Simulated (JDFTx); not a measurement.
A run of JDFTx 1.7.0 (patched build) is set up as follows.

CaMg2Bi2.in

```
lattice \
    8.9384045695    -4.4692022847     0.0000000000 \
    0.0000000000     7.7408854265     0.0000000000 \
    0.0000000000     0.0000000000    14.5130966371
coords-type Lattice
ion Bi     0.6666666667     0.3333333333     0.7578000000 1
ion Bi     0.3333333333     0.6666666667     0.2422000000 1
ion Ca     0.0000000000     0.0000000000     0.0000000000 1
ion Mg     0.6666666667     0.3333333333     0.3701000000 1
ion Mg     0.3333333333     0.6666666667     0.6299000000 1

ion-species pseudo/Bi.upf
ion-species pseudo/Ca.upf
ion-species pseudo/Mg.upf
elec-cutoff 42 336
elec-ex-corr gga-PBEsol
kpoint-folding 7 7 4
elec-smearing Fermi 0.0018374661
elec-n-bands 39
electronic-SCF nIterations 100 energyDiffThreshold 1e-09
electronic-minimize nIterations 30 energyDiffThreshold 1e-7
converge-empty-states yes
forces-output-coords Cartesian

dump-name run.$VAR
dump End Ecomponents EigStats BandEigs Kpoints Forces Stress
```

Potentials or basis: PseudoDojo-SR-PBEsol-0.4.1-standard with smoothed tails.

Command:

```console
$ jdftx -c 1 -i CaMg2Bi2.in -o CaMg2Bi2.out
```

(1) Predict the pressure.

(2) Estimate the largest force.

(3) Predict the band gap on the k mesh.

## Answers

(1) -0.1 GPa.

(2) 0.158 eV/Å.

(3) 0.48 eV, direct.

Caveat: the empty levels aren't tightly converged; spin-orbit coupling is left out, which as a rule narrows the gap of such compounds by several tenths of an eV; an odd mesh through Γ misses points on the zone boundary, where band edges often lie.

The PBEsol single point behind this (5 atoms in its input) needed 12 min of wall time on one thread of Intel Xeon Platinum 8488C (Sapphire Rapids). The host was shared with other jobs, which can slow a run.
